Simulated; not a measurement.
# Deforming ZrIr3

```
Zr Ir
1.0
     3.94000    0.00000    0.00000
     0.00000    3.94000    0.00000
     0.00000    0.00000    3.94000
Zr Ir
1 3
Cartesian
  0.0000 0.0000 0.0000
  0.0000 1.9700 1.9700
  1.9700 0.0000 1.9700
  1.9700 1.9700 0.0000
```

Atom numbers follow the list: Zr1, Ir2, Ir3, Ir4.

The cell comes from COD entry 1523584, which wasn't checked; take it as a given geometry.

Spin polarisation is left out, and whether a magnetic state lies lower isn't shown here.

No spin–orbit coupling, which matters for the heavy atoms here.

These are results of an electronic-structure code, DFT, LDA, PAW with the program's default frozen-core files, scalar-relativistic, not measurements.

Sampling and basis: a Γ-centred 9×9×9 k mesh, Fermi–Dirac smearing of 0.03 eV, cutoff 420 eV, no spin polarisation; the PAW files were made with PBE, and the program remakes their frozen cores for this functional.

The unchanged cell is at -6.72 GPa.

In a metal, stresses and small energies carry noise from the k mesh.

x, y and z are the Cartesian axes of the cell as listed; fractional coordinates follow a strain, and an engineering shear is twice the off-diagonal strain component.

With equal xy, yz and zx engineering shear strains of -2 %: energy change +12.1 meV/atom; stress change (xx, yy, zz, yz, xz, xy) 0.44, 0.44, 0.44, 4.25, 4.25, 4.25 GPa, compression positive.

With equal xy, yz and zx engineering shear strains of -1 %: energy change +3.0 meV/atom; stress change (xx, yy, zz, yz, xz, xy) 0.11, 0.11, 0.11, 2.13, 2.13, 2.13 GPa, compression positive.

**Question.** With this change (equal xy, yz and zx engineering shear strains of +1 %), what becomes of the energy and stress?

**Answer.** Energy change +3.0 meV/atom; stress change (xx, yy, zz, yz, xz, xy) 0.11, 0.11, 0.11, -2.14, -2.14, -2.14 GPa, compression positive.

**Question.** With this change (equal xy, yz and zx engineering shear strains of +2 %), what becomes of the energy and stress?

**Answer.** Energy change +12.0 meV/atom; stress change (xx, yy, zz, yz, xz, xy) 0.44, 0.44, 0.44, -4.28, -4.28, -4.28 GPa, compression positive.

Cost: 5 timed runs behind this (inputs of 4 atoms) took 9 to 27 s of wall time each (median 13 s), on one thread of Arm Neoverse V2. Launch command: `dft run input.yaml --threads 1 --pin off --max-ram 4096MiB --backend cpu --events-out ev --progress --plain --runs-dir out`. The hosts were shared, and the program was a development build.
